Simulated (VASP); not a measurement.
Input of a VASP 6.6.1 run:

INCAR

```
SYSTEM = CaIn
ALGO = Normal
EDIFF = 1E-7
EDIFFG = -0.02
ENCUT = 580
IBRION = 2
ISIF = 3
ISMEAR = -1
IVDW = 13
KSPACING = 0.3
LASPH = .True.
LCHARG = .False.
LMIXTAU = .True.
LREAL = .False.
LWAVE = .False.
METAGGA = SCAN
NELM = 60
NELMIN = 4
NSW = 40
PREC = Accurate
PSTRESS = 200
SIGMA = 0.1
```

Contents of POSCAR:

```
CaIn
1.0
    3.7569280000      0.0507920000      0.1466760000
    0.0507920000      3.8865270000      0.0113360000
    0.1466760000      0.0113360000      3.8945630000
In Ca
1 1
Direct
    0.5000000000      0.5000000000      0.5000000000
    0.0000000000      0.0000000000      0.0000000000
```

Potentials or basis: VASP PAW PBE potentials, release 64 (In, Ca_pv).

The run is started by

```console
$ cat potpaw_PBE.64/In/POTCAR potpaw_PBE.64/Ca_pv/POTCAR > POTCAR
$ mpirun -np 1 vasp_std > vasp.out
```

Predict the space group after relaxing (to 0.05 Å).

P4/mmm (No. 123).

What does it give for the relaxed cell?

a = 3.403 Å, b = 3.527 Å, c = 3.528 Å, α = 89.96°, β = 90.00°, γ = 90.00°.

Predict the band gap on the k mesh.

none (metal or under the smearing width).

What does it give for the dispersion energy per atom?

-0.076 eV.

Final structure:
```xyz
2
Lattice="3.4031 0.0009 0.0022 -0.0009 3.5270 0.0011 -0.0024 0.0011 3.5282" Properties=species:S:1:pos:R:3 pbc="T T T"
In    1.6999    1.7645    1.7658
Ca    0.0000    0.0000    0.0000
```

Caveat: the cell is relaxed towards a set pressure, so the enthalpy falls and the energy may rise.

Run time: the SCAN+D4 cell relaxation behind this (2 atoms in its input) took 21 min on one MPI rank of AMD EPYC 9R45 (Zen 5). The host was shared with other jobs, which can slow a run.
